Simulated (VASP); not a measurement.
# Zn8Cl15 (a cell with a defect) in VASP: a series of runs, part 2 of 2

VASP 6.6.1.

## 3. Single point, PBE

INCAR reads:

```
SYSTEM = Zn8Cl15
PREC = Accurate ; ENCUT = 400
EDIFF = 1E-6 ; ISMEAR = 0
SIGMA = 0.05 ; LREAL = .False.
LASPH = .True. ; NELM = 120
ALGO = Normal ; ISIF = 2
LWAVE = .False. ; LCHARG = .False.
GGA = PE ; NBANDS = 118
NELECT = 200.0 ; GGA_COMPAT = .False.
```

KPOINTS reads:

```
regular mesh
0
Gamma
  2 2 2
  0 0 0
```

POSCAR reads:

```
Zn8Cl15
1.0
    5.8527458392     -5.8527458392      0.0000000000
   -5.8527458392     -5.8527458392      0.0000000000
    0.0000000000      0.0000000000    -10.1037666094
Zn Cl
8 15
Direct
    0.0156321570      0.5407767346      0.5273247903
    0.4912740815      0.5026386596     -0.0047888779
    0.5003092085     -0.0089832538      0.5020087202
    0.0410340851     -0.0126843432     -0.0245445929
    0.7011643006      0.2726913525      0.2499999995
    0.2546253783      0.2472894244      0.7472198031
    0.2537913272      0.7463659823      0.2500000143
    0.7421694138      0.7554011092      0.7527801435
    0.4829292055      0.2674738086      0.8745814849
    0.4861618284      0.7643605130      0.3727761636
    0.9765315735      0.7555713642      0.8793963401
    0.7289443539      0.4733483583      0.1181664723
    0.2480699770      0.4794733644      0.6207811450
    0.2330767312      0.9836943930      0.1297309837
    0.7322500946      0.9833526557      0.6252410510
    0.0204462603      0.2240530336      0.8706735839
    0.5058527384      0.2256460508      0.3732882830
    0.5130006269      0.7375217145      0.8772238364
    0.0183593313      0.7326478312      0.3727338920
    0.2661196262      0.0159424141      0.6225986586
    0.8727975846      0.1331403161      0.2585452711
    0.7756707869      0.5208696653      0.6295038853
    0.2647893291      0.5158918902      0.1247589490
```

Potentials or basis: VASP PAW PBE potentials, release 64 (Zn, Cl).

Run with:

```bash
$ cat potpaw_PBE.64/Zn/POTCAR potpaw_PBE.64/Cl/POTCAR > POTCAR
$ mpirun -np 1 vasp_std > vasp.out
```

OUTCAR:

```text
SYSTEM = Zn8Cl15
   PREC = Accurate
   ENCUT = 400
   EDIFF = 1E-6
   ISMEAR = 0
   LREAL = .False.
   LASPH = .True.
   NELM = 120
   ISIF = 2
   GGA = PE
   NELECT = 200.0

 ion  position               nearest neighbor table
   1  0.016  0.541  0.527-  13 2.20  19 2.23  22 2.24
   2  0.491  0.503  0.995-  18 2.29  23 2.29   9 2.30  12 2.34
   3  0.500  0.991  0.502-  10 2.29  15 2.29  20 2.30  17 2.34
   4  0.041  0.987  0.975-  11 2.22  14 2.23  16 2.23
   5  0.701  0.273  0.250-  21 1.83  17 2.08  12 2.14
   6  0.255  0.247  0.747-   9 2.29  20 2.29  13 2.31  16 2.31
   7  0.254  0.746  0.250-  23 2.29  10 2.29  19 2.31  14 2.32
   8  0.742  0.755  0.753-  18 2.28  15 2.29  22 2.32  11 2.32
   9  0.483  0.267  0.875-   6 2.29   2 2.30
  10  0.486  0.764  0.373-   3 2.29   7 2.29
  11  0.977  0.756  0.879-   4 2.22   8 2.32
  12  0.729  0.473  0.118-   5 2.14   2 2.34
  13  0.248  0.479  0.621-   1 2.20   6 2.31
  14  0.233  0.984  0.130-   4 2.23   7 2.32
  15  0.732  0.983  0.625-   8 2.29   3 2.29
  16  0.020  0.224  0.871-   4 2.23   6 2.31
  17  0.506  0.226  0.373-   5 2.08   3 2.34
  18  0.513  0.738  0.877-   8 2.28   2 2.29
  19  0.018  0.733  0.373-   1 2.23   7 2.31
  20  0.266  0.016  0.623-   6 2.29   3 2.30
  21  0.873  0.133  0.259-   5 1.83
  22  0.776  0.521  0.630-   1 2.24   8 2.32
  23  0.265  0.516  0.125-   2 2.29   7 2.29

  LATTYP: Found a simple tetragonal cell.
 ALAT       =     8.2770325429
 C/A-ratio  =     1.2206991524

  Lattice vectors:

 A1 = (   5.8527458392,  -5.8527458392,   0.0000000000)
 A2 = (  -5.8527458392,  -5.8527458392,   0.0000000000)
 A3 = (   0.0000000000,   0.0000000000, -10.1037666094)

Analysis of symmetry for initial positions (statically):
=====================================================================
 Subroutine PRICEL returns:
 Original cell was already a primitive cell.

 Routine SETGRP: Setting up the symmetry group for a
 simple tetragonal supercell.

 Subroutine GETGRP returns: Found  1 space group operations
 (whereof  1 operations were pure point group operations)
 out of a pool of 16 trial point group operations.

The static configuration has the point symmetry C_1 .

Analysis of symmetry for dynamics (positions and initial velocities):
=====================================================================
 Subroutine PRICEL returns:
 Original cell was already a primitive cell.

 Routine SETGRP: Setting up the symmetry group for a
 simple tetragonal supercell.

 Subroutine GETGRP returns: Found  1 space group operations
 (whereof  1 operations were pure point group operations)
 out of a pool of 16 trial point group operations.

The dynamic configuration has the point symmetry C_1 .

 Subroutine INISYM returns: Found  1 space group operations
 (whereof  1 operations are pure point group operations),
 and found     1 'primitive' translations

----------------------------------------------------------------------------------------

                                     Primitive cell

  volume of cell :     692.2017

  direct lattice vectors                    reciprocal lattice vectors
     5.852745839 -5.852745839  0.000000000     0.085429987 -0.085429987  0.000000000
    -5.852745839 -5.852745839  0.000000000    -0.085429987 -0.085429987  0.000000000
     0.000000000  0.000000000-10.103766609     0.000000000  0.000000000 -0.098972991

[... 89 lines left out ...]
  0.500000  0.500000  0.500000      1.000000
   k-points           NKPTS =      8   k-points in BZ     NKDIM =      8   number of bands    NBANDS=    118
   number of dos      NEDOS =    301   number of ions     NIONS =     23
   total plane-waves  NPLWV = 204120
   dimension x,y,z NGX =    54 NGY =   54 NGZ =   70
   dimension x,y,z NGXF=   108 NGYF=  108 NGZF=  140
   ions per type =               8  15
   NGX,Y,Z   is equivalent  to a cutoff of  10.85, 10.85, 11.52 a.u.
   NGXF,Y,Z  is equivalent  to a cutoff of  21.69, 21.69, 23.04 a.u.
 SYSTEM =  Zn8Cl15
   PREC   = accura    normal or accurate (medium, high low for compatibility)
   ISTART =      0    job   : 0-new  1-cont  2-samecut
   ICHARG =      2    charge: 1-file 2-atom 10-const
   ISPIN  =      1    spin polarized calculation?
   LNONCOLLINEAR =      F non collinear calculations
   LSORBIT =      F    spin-orbit coupling
   LASPH  =      T    aspherical Exc in radial PAW
   ENCUT  =  400.0 eV  29.40 Ry    5.42 a.u.  13.50 13.50 16.48*2*pi/ulx,y,z
   NELM   =    120;   NELMIN=  2; NELMDL= -5     # of ELM steps
   EDIFF  = 0.1E-05   stopping-criterion for ELM
   LREAL  =      F    real-space projection
   EDIFFG = 0.1E-04   stopping-criterion for IOM
   NSW    =      0    number of steps for IOM
   IBRION =     -1    ionic relax: 0-MD 1-quasi-New 2-CG
   NFREE  =      0    steps in history (QN), initial steepest desc. (CG)
   ISIF   =      2    stress and relaxation
   ISYM   =      2    0-nonsym 1-usesym 2-fastsym
   POTIM  = 0.5000    time-step for ionic-motion
   TEBEG  =    0.0;   TEEND  =   0.0 temperature during run
   PSTRESS=    0.0 pullay stress
   NELECT =     200.0000    total number of electrons
   NUPDOWN=      -1.0000    fix difference up-down
   EMIN   =  10.00;   EMAX   =-10.00  energy-range for DOS
   EFERMI =   0.00;   METHOD = LEGACY
   ISMEAR =     0;   SIGMA  =   0.05  broadening in eV -4-tet -1-fermi 0-gaus
   EFERMI_NEDOS =   21; number of points for ismear=-14 and -15
   IALGO  =     38    algorithm
   IMIX   =      4    mixing-type and parameters
     AMIX     =   0.40;   BMIX     =  1.00
     AMIX_MAG =   1.60;   BMIX_MAG =  1.00
  volume/ion in A,a.u.               =      30.10       203.10
  Fermi-wavevector in a.u.,A,eV,Ry     =   1.082282  2.045217 15.936985  1.171335
  Thomas-Fermi vector in A             =   2.218320
   LORBIT       =      0    0 simple, 1 ext, 2 COOP (PROOUT), +10 PAW based schemes
   GGA     = PE    functional components
   LHFCALC =     F    Hartree Fock is set to
   AEXX    =    0.0000 exact exchange contribution
   IVDW    =     0    specifies the selected vdW correction
   LEPSILON=     F    determine dielectric tensor
   LRPA    =     F    only Hartree local field effects (RPA)
 non-spin polarized calculation
 Gauss-broadening in eV      SIGMA  =   0.05
  energy-cutoff  :      400.00
  volume of cell :      692.20
 maximum number of plane-waves:     12649
 NGX is ok and might be reduce to    54
   NGX = 27   NGY = 27   NGZ = 33

 number of electron     199.9999927 magnetization

 Free energy of the ion-electron system (eV)
  ---------------------------------------------------
  ext. energy  EPLUGINS =         0.00000000
  ---------------------------------------------------
  free energy    TOTEN  =       -59.96760401 eV

  energy without entropy =      -59.96760401  energy(sigma->0) =      -59.96760401

 E-fermi :  -1.3377     XC(G=0):  -7.3203

 val. band max:       -1.6278997783   @ k =   0.0000   0.0000   0.0000
 cond. band min:       1.6095058523   @ k =   0.0000   0.0000   0.0000
 fundamental gap:      3.2374056307
 Fermi energy:        -1.3376543762

 k-point     1 :       0.0000    0.0000    0.0000
  band No.  band energies     occupation
      1     -16.0737      2.00000
      2     -15.9117      2.00000
      3     -15.7997      2.00000
      4     -15.7769      2.00000
      5     -15.7068      2.00000
      6     -15.6915      2.00000
[... 909 lines left out ...]
    111       4.8329      0.00000
    112       5.1814      0.00000
 [bands above 112 left out]

------------------------ aborting loop because EDIFF is reached ----------------------------------------

  FORCE on cell =-STRESS in cart. coord.  units (eV):
  Direction    XX          YY          ZZ          XY          YZ          ZX
  --------------------------------------------------------------------------------------
  -------------------------------------------------------------------------------------
  Total       13.2330592     -2.0849617     -3.2476449     -2.4569978     -2.6736985     -0.9185887
  in kB       30.6293800     -4.8258746     -7.5170336     -5.6869932     -6.1885712     -2.1261751
  external PRESSURE =       6.0954906 kB  Pullay stress =       0.0000000 kB

 VOLUME and BASIS-vectors are now :
 -----------------------------------------------------------------------------
  energy-cutoff  :      400.00
  volume of cell :      692.20
      direct lattice vectors                 reciprocal lattice vectors
     5.852745839 -5.852745839  0.000000000     0.085429987 -0.085429987  0.000000000
    -5.852745839 -5.852745839  0.000000000    -0.085429987 -0.085429987  0.000000000
     0.000000000  0.000000000-10.103766609     0.000000000  0.000000000 -0.098972991

 POSITION                                       TOTAL-FORCE (eV/Angst)
 -----------------------------------------------------------------------------------
     -3.07354     -3.25652     -5.32797        -0.344091     -0.162815     -0.171429
     -0.06651     -5.81712    -10.05538         0.120140     -0.100187     -0.146843
     -2.87199     -8.72835     -5.07218        -0.017222     -0.091492      0.126323
     -5.53835     -6.01867     -9.85577         0.020201     -0.220856     -0.084890
      2.50774     -5.69973     -2.52594        -6.351488      0.305586      0.811509
      0.04294     -2.93758     -7.54973         0.178586      0.034037     -0.061891
[... 15 lines left out ...]
      1.49129     -7.58832     -6.36036         0.212902      0.094843      0.153952
     -1.46964     -4.56913     -1.26054        -0.046113      0.036711     -0.013894
 -----------------------------------------------------------------------------------
    total drift:                               -0.001443     -0.001563      0.003245

  FREE ENERGIE OF THE ION-ELECTRON SYSTEM (eV)
  ---------------------------------------------------
  free  energy   TOTEN  =       -59.9676040087 eV

  energy  without entropy=      -59.9676040087  energy(sigma->0) =      -59.96760401
```

It took 25 min on 1 thread of Intel Xeon 8259CL, shared host; peak memory 0.66 GiB.

Results:

| Quantity | Value |
| --- | --- |
| Free energy | -59.9676 eV |
| Largest force | 8.746 eV/Å |

Forces on the atoms (eV/Å):
```
Zn  -0.344 -0.163 -0.171
Zn   0.120 -0.100 -0.147
Zn  -0.017 -0.091  0.126
Zn   0.020 -0.221 -0.085
Zn  -6.351  0.306  0.812
Zn   0.179  0.034 -0.062
Zn   0.115 -0.077  0.047
Zn  -0.167 -0.022  0.022
Cl  -0.023  0.043  0.066
Cl   0.006  0.044  0.011
Cl   0.002  0.097 -0.092
Cl  -1.044 -0.646  0.836
Cl   0.092 -0.024  0.064
Cl   0.135 -0.057 -0.032
Cl   0.071 -0.006 -0.064
Cl  -0.140  0.049 -0.019
Cl  -1.455  1.509 -1.281
Cl  -0.032 -0.044  0.071
Cl   0.004  0.156  0.024
Cl  -0.028  0.023 -0.010
Cl   8.691 -0.943 -0.257
Cl   0.213  0.095  0.154
Cl  -0.046  0.037 -0.014
```

Caveat: the cell carries a net charge on a neutralising background, which shifts energy and pressure; the cell is charged against a uniform background, so pressure and absolute levels hang on convention.
